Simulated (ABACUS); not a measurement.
**ScAl under changes of volume**

One of the cells (19.142 Å³/atom); the others are scaled copies at fixed shape and fractional positions:

```
Sc Al
1.0
     3.37035    0.00000    0.00000
     0.00000    3.37035    0.00000
     0.00000    0.00000    3.37035
Sc Al
1 1
Direct
  0.50000 0.50000 0.50000
  0.00000 0.00000 0.00000
```

The cell comes from a database or a generator and needn't be the stable form of this composition.

* Program: ABACUS 3.10.1
* Functional: PBE
* Potentials or basis: PseudoDojo NC SR 0.4.1 PBE standard
* Cutoff: 1361 eV
* Density cutoff: 5442 eV
* Basis: TZDP LCAO (the cutoffs set its grid)
* k mesh: 8 × 8 × 8
* Occupations: fermi-dirac, width 0.05 eV
* Spin: no spin polarisation

```csv
volume (Å³/atom),energy over the lowest point (meV/atom),pressure (GPa)
17.994,24.32,6.4
18.377,11.71,4.3
18.759,3.73,2.5
19.142,0.00,0.8
19.525,?,?
19.908,3.61,-2.1
20.291,10.28,-3.3
```

Task: What does the run at 19.525 Å³/atom give?

Result: Energy over the lowest point 0.08 meV/atom; pressure -0.7 GPa.

Worked out: A Birch-Murnaghan fit of order 3 (a polynomial in V^(-2/3)) to the other rows has its minimum at 19.32 Å³/atom with B0 = V·E''(V) = 77 GPa and B' = 4.0. It gives 0.07 meV/atom at 19.525 Å³/atom, against the run's 0.08, and -dE/dV = -0.8 GPa, against -0.7.

Energies are extrapolated to zero smearing.

Caveats: the atomic orbitals were generated for these runs and aren't a published set; the basis of atomic orbitals isn't converged, which shifts pressures, moduli and gaps.

Timing: 7 timed runs behind this (PBE equation of state; inputs of 2 atoms) needed 8.8 to 12 s of wall time each (median 11 s), on 4 MPI ranks of Intel Xeon at 2.8 GHz (Skylake/Cascade Lake). Launch command: `OMP_NUM_THREADS=1 mpirun -np 4 abacus > log`. The hosts were shared with other jobs, which can slow a run.
